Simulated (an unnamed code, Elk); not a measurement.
# HfPt: computed DOS

```
CELL_PARAMETERS angstrom
3.23000 0.00000 0.00000
0.00000 3.23000 0.00000
0.00000 0.00000 3.23000
ATOMIC_POSITIONS crystal
Hf 0.00000 0.00000 0.00000
Pt 0.50000 0.50000 0.50000
```

The geometry is COD entry 1522741, unchecked; take it as a test cell.

Spin–orbit coupling is left out, though it moves levels of the heavy atoms by tenths of an eV or more.

The calculation used DFT, PBE, all-electron APW+lo, Dirac cores, scalar-relativistic bands (Elk 11.2.3 with local patches).

Sampling and basis: a Γ-centred 9×9×9 k mesh, Fermi–Dirac smearing of 0.0544 eV, R·Kmax = 8 on the mean sphere radius, lmax = 10, no spin polarisation; the unnamed code's LAPW agrees with Elk's plain run of this crystal in finding no gap (where the two part, Elk's levels and gaps are left out).

(1) Which of the resolved shells contributes most within 0.3 eV of the Fermi level?

(2) Where is the centre of the filled Pt d states between -15 eV and the top of the filled states?

(3) Tabulate the density of states.

Answers

(1) Hf d, with 33 % of all states there; Pt d follows with 25 %.

(2) -4.11 eV from the Fermi level.

(3) States per eV and cell, averaged over 0.6 eV, from -5.5 to 3.5 eV, with energies (bin centres) from the Fermi level; empty bins are left out. The partial columns, the largest 4 alone, are parts inside the muffin-tin spheres by angular momentum, or the part between the spheres (interstitial), summed over atoms of an element.
```tsv
E (eV)	total	Pt d	interstitial	Hf d	Pt p
-5.3	2.55	1.39	0.74	0.21	0.04
-4.8	3.88	2.58	0.84	0.30	0.04
-4.2	3.46	2.43	0.64	0.23	0.04
-3.6	3.19	2.24	0.60	0.15	0.06
-3.0	1.51	0.82	0.39	0.12	0.08
-2.4	0.86	0.39	0.25	0.08	0.06
-1.9	0.27	0.13	0.07	0.02	0.01
-1.3	0.86	0.41	0.20	0.13	0.04
-0.7	1.52	0.52	0.44	0.33	0.10
-0.1	1.55	0.40	0.47	0.47	0.10
0.5	2.09	0.47	0.63	0.76	0.12
1.0	2.07	0.36	0.61	0.89	0.11
1.6	1.55	0.22	0.44	0.77	0.07
2.2	1.24	0.14	0.33	0.67	0.06
2.8	0.87	0.11	0.22	0.46	0.04
3.3	0.85	0.12	0.20	0.45	0.03
```

Wall times with 2 atoms in the input: unnamed code, 25 s on one thread of Intel Xeon 6975P-C (Granite Rapids). Time covers all that its run computed. The hosts were shared with other jobs. The unnamed code was a development build.
